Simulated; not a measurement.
Input, command and steps of a relaxation.

```yaml
crystal:
  lattice:
    - [2.2588252636, -5.3827000932, 0.0]
    - [2.2588252636, 5.3827000932, 0.0]
    - [0.0, 0.0, 3.8998715892]
  atoms:
    - { symbol: Ca, position: [0.639528816, 0.360471184, 0.25] }
    - { symbol: Ca, position: [0.360471184, 0.639528816, 0.75] }
    - { symbol: Si, position: [0.9307758871, 0.0692241129, 0.25] }
    - { symbol: Si, position: [0.0692241129, 0.9307758871, 0.75] }
basis:
  ecutwfc: 420
kpoints:
  mp_grid: { grid: [10, 10, 12] }
hamiltonian:
  xc: pbesol
scf:
  occupations: { method: gaussian, width: 0.1 }
output:
  forces: true
  stress: true
  eigenvalues: true
relax:
  adjacent_minimum: "off"
  f_tol: 0.01
  max_steps: 30
  cell: { stress_tol: 0.1, fix: [volume] }
```

```bash
dft run input.yaml --threads 1 --pin off --max-ram 2560MiB --backend cpu --events-out ev --progress --plain --runs-dir out
```

Level of theory: DFT PBEsol, scalar-relativistic, plane waves, PAW.

The volume is held at 1.03 times that of the relaxed cell.

Of 4 frames 3 are shown, positions in Å and forces in eV/Å; the SCF threshold varies from step to step. Steps run on the plane waves of an earlier cell, with a Pulay correction in the pressure. The basis is chosen afresh for the last frame, the zero of the energies, and at times for earlier ones too; energy and pressure can step there, also at an unchanged geometry. Where two frames share a geometry here, they differ by under 2 meV/atom and 0.3 GPa.

```xyz
4
Lattice="2.2588 -5.3827 0.0000 2.2588 5.3827 0.0000 0.0000 0.0000 3.8999" Properties=species:S:1:pos:R:3:forces:R:3 pbc="T T T" step=1 free_energy_over_end_meV_per_atom=0.18 pressure_GPa=-1.65
Ca    2.2588   -1.5021    0.9750    0.0000    0.0383    0.0000
Ca    2.2588    1.5021    2.9249    0.0000   -0.0383    0.0000
Si    2.2588   -4.6375    0.9750    0.0000   -0.0681    0.0000
Si    2.2588    4.6375    2.9249    0.0000    0.0681    0.0000
4
Lattice="2.2612 -5.3863 0.0000 2.2612 5.3863 0.0000 0.0000 0.0000 3.8932" Properties=species:S:1:pos:R:3:forces:R:3 pbc="T T T" step=2 free_energy_over_end_meV_per_atom=0.03 pressure_GPa=-1.57
Ca    2.2612   -1.4936    0.9733    0.0000   -0.0172    0.0000
Ca    2.2612    1.4936    2.9199    0.0000    0.0172    0.0000
Si    2.2612   -4.6436    0.9733    0.0000   -0.0169    0.0000
Si    2.2612    4.6436    2.9199    0.0000    0.0169    0.0000
4
Lattice="2.2601 -5.3882 0.0000 2.2601 5.3882 0.0000 0.0000 0.0000 3.8937" Properties=species:S:1:pos:R:3:forces:R:3 pbc="T T T" step=4 free_energy_over_end_meV_per_atom=0.00 pressure_GPa=-1.57
Ca    2.2601   -1.4974    0.9734    0.0000   -0.0015    0.0000
Ca    2.2601    1.4974    2.9203    0.0000    0.0015    0.0000
Si    2.2601   -4.6471    0.9734    0.0000   -0.0001    0.0000
Si    2.2601    4.6471    2.9203    0.0000    0.0001    0.0000
```

The run took 83 s on 1 thread of Arm Neoverse V1, on a shared host, peak memory 0.58 GiB.